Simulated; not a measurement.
**ZrSeS: further runs on the relaxed cell**

One table from this session's results is given with a row withheld; the runs are named, their logs left out.

Method: DFT r2SCAN, scalar-relativistic, plane waves, PAW.

**The starting structure**

It takes space group P3m1 (No. 156, trigonal). The conventional cell has a = 3.750 Å, b = 3.750 Å, c = 6.266 Å, α = 90.00°, β = 90.00°, γ = 120.00°. Around Zr (site symmetry 3m) lie 3 S at 2.57 Å and 3 Se at 2.70 Å. Se (site symmetry 3m) has 3 Zr at 2.70 Å as nearest neighbours. Around S (site symmetry 3m) lie 3 Zr at 2.57 Å.

As a file:

```cif
data_structure
_symmetry_space_group_name_H-M 'P3m1'
_symmetry_Int_Tables_number 156
_cell_length_a 3.7500
_cell_length_b 3.7500
_cell_length_c 6.2665
_cell_angle_alpha 90.000
_cell_angle_beta 90.000
_cell_angle_gamma 120.000
_cell_volume 76.31
loop_
_atom_site_label
_atom_site_type_symbol
_atom_site_symmetry_multiplicity
_atom_site_Wyckoff_symbol
_atom_site_fract_x
_atom_site_fract_y
_atom_site_fract_z
_atom_site_occupancy
Zr1 Zr 1 c 0.66667 0.33333 0.01248 1
Se1 Se 1 b 0.33333 0.66667 0.75486 1
S1 S 1 a 0.00000 0.00000 0.23266 1
```

It goes back to an entry of the Materials Project, which need not be the stable form.

This cell was relaxed beforehand with the same method: volume 25.44 Å³/atom, gap on the mesh 1.04 eV.

The first run:

Contents of input.yaml:

```yaml
crystal:
  lattice:
    - [3.7120877948, 0.0, 0.0]
    - [-1.8560438974, 3.2147623314, 0.0]
    - [0.0, 0.0, 6.2031506337]
  atoms:
    - { symbol: Zr, position: [0.6666666667, 0.3333333333, 0.0124841788] }
    - { symbol: Se, position: [0.3333333333, 0.6666666667, 0.7548555938] }
    - { symbol: S, position: [0.0, 0.0, 0.2326602374] }
basis:
  ecutwfc: 500
kpoints:
  mp_grid: { grid: [9, 9, 6] }
hamiltonian:
  xc: r2scan
scf:
  occupations: { method: gaussian, width: 0.02 }
output:
  forces: true
  stress: true
  eigenvalues: true
relax:
  adjacent_minimum: "off"
  f_tol: 0.01
  max_steps: 30
  cell: { stress_tol: 0.1, fix: [volume] }
```

Among the steps run: The cell scaled to 0.97 of its volume; Point at V/V0 = 1.03; Point at V/V0 = 0.94; Point at V/V0 = 1.06.

One of the session's tables, all rows but one given; the rest of the session is left out.

It belongs to the step «Fit of the equation of state». 

```
volume (Å³/atom)  energy above the lowest point (meV/atom)  pressure (GPa)  gap on the mesh (eV)
          23.912                                       6.2            1.51                  0.94
          24.675                                       1.3            0.60                  0.99
          25.438                                       0.0            0.01                  1.04
          26.201                                         ?               ?                     ?
          26.964                                       3.0           -0.50                  1.09
```

Estimate the missing values for volume (Å³/atom) = 26.201.

Worked estimate for «energy above the lowest point (meV/atom)». A straight line through the neighbours (25.438, 0.0) and (26.964, 3.0) gives 0.0 + (3.0 − 0.0) × (26.201 − 25.438) / (26.964 − 25.438) = 1.5; a parabola fitted to 3 rows on both sides gives 0.6.

**Answer.** energy above the lowest point (meV/atom): 0.9; pressure (GPa): -0.34; gap on the mesh (eV): 1.07. In «energy above the lowest point (meV/atom)» the line misses by +0.6 and the parabola by -0.3.

To keep in mind: Layers here are held mostly by dispersion, which this level lacks, so their spacing and the stiffness across them are unreliable there.

Wall times with 3 atoms in the input, where recorded: r2SCAN fixed-volume relaxation (4 runs), 99 s to 2.5 min each; r2SCAN cell relaxation, 2.4 min. They ran on one thread (processor not recorded). Each time covers all that its run computed. The program was a development build.
